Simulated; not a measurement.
# Stability test of a CdH₂O₂ cell

All numbers below come from an electronic-structure code, DFT PBE, scalar-relativistic, plane waves, PAW. Cutoff 420 eV; k points 12×12×6 on the computed 5-atom cell (Γ-centred); Gaussian smearing, width 0.02 eV; no spin polarisation.

The cell below (5 atoms, P-3m1 (No. 164)) is relaxed within its symmetry. It is a trial structure, and others of CdH₂O₂ can lie lower.

```yaml
crystal:
  lattice:
    - [3.57585, 0.00000, 0.00000]
    - [-1.78793, 3.09678, 0.00000]
    - [0.00000, 0.00000, 4.82314]
  atoms:
    - { symbol: Cd, position: [0.00000, 0.00000, 0.00000] }
    - { symbol: H, position: [0.66667, 0.33333, 0.56962] }
    - { symbol: H, position: [0.33333, 0.66667, 0.43038] }
    - { symbol: O, position: [0.66667, 0.33333, 0.77132] }
    - { symbol: O, position: [0.33333, 0.66667, 0.22868] }
```

For the test it was strained at random by about 1.5 %, the atoms were moved at random (σ = 0.15 Å), and all was relaxed without symmetry on a coarse k mesh of 6×6×4 with 0.1 eV smearing. The unmoved cell, run with the same settings, is the reference.

No dispersion correction is applied, so the spacing between layers, chains or molecules is poorly fixed, and with it the volume and density.

Does it come back?

It returns to P-3m1 (No. 164) at a loose tolerance of 0.1 Å (at 0.01 Å C2/m (No. 12), so small displacements are left), within 1 meV/atom of the reference. No instability shows in this cell, though one random start can't exclude a very soft mode.

Cost: 3 runs of about 2.4 core-minutes in all, on Arm Neoverse V1 (shared hosts).